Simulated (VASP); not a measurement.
Crystal: Cu2O (Cuprite).

```
Cu O
1.0
     4.26000    0.00000    0.00000
     0.00000    4.26000    0.00000
     0.00000    0.00000    4.26000
Cu O
4 2
Cartesian
  3.1950 1.0650 3.1950
  3.1950 3.1950 1.0650
  1.0650 3.1950 3.1950
  1.0650 1.0650 1.0650
  2.1300 2.1300 2.1300
  0.0000 0.0000 0.0000
```

* Program: VASP 6.6.1
* Task: relaxation of cell and atoms
* Functional: LDA
* Potentials or basis: VASP PAW LDA potentials, release 64 (Cu, O)
* Cutoff: 600 eV
* k mesh: 6 × 6 × 6
* Occupations: fermi-dirac, width 0.05 eV
* Spin: no spin polarisation

At the start: pressure -7.5 GPa; volume 12.88 Å³/atom.

Problem. How do energy, volume and symmetry change on relaxing?

Solution. Over 3 steps the energy falls by 18.2 meV/atom and the volume is 12.15 Å³/atom (-5.7 %); space group Pn-3m (No. 224, to 0.05 Å).

Step by step:
| step | energy change (eV) | largest force (eV/Å) | pressure (GPa) | volume (Å³) |
| --- | --- | --- | --- | --- |
| 1 | 0.0000 | 0.0000 | -7.50 | 77.31 |
| 2 | -0.0786 | 0.0000 | 4.65 | 70.76 |
| 3 | -0.1089 | 0.0000 | -0.05 | 72.90 |

Final structure:
```cif
data_structure
_symmetry_space_group_name_H-M 'P 1'
_symmetry_Int_Tables_number 1
_cell_length_a 4.1775
_cell_length_b 4.1775
_cell_length_c 4.1775
_cell_angle_alpha 90.000
_cell_angle_beta 90.000
_cell_angle_gamma 90.000
_cell_volume 72.90
loop_
_atom_site_label
_atom_site_type_symbol
_atom_site_fract_x
_atom_site_fract_y
_atom_site_fract_z
_atom_site_occupancy
Cu1 Cu 0.75000 0.25000 0.75000 1
Cu2 Cu 0.75000 0.75000 0.25000 1
Cu3 Cu 0.25000 0.75000 0.75000 1
Cu4 Cu 0.25000 0.25000 0.25000 1
O1 O 0.50000 0.50000 0.50000 1
O2 O 0.00000 0.00000 0.00000 1
```

Cost: the LDA cell relaxation behind this (6 atoms in its input) took 2.5 min (wall time) on one MPI rank of Intel Xeon Platinum 8559C (Emerald Rapids). The command was `mpirun -np 1 vasp_std > vasp.out`. The host was shared with other jobs.
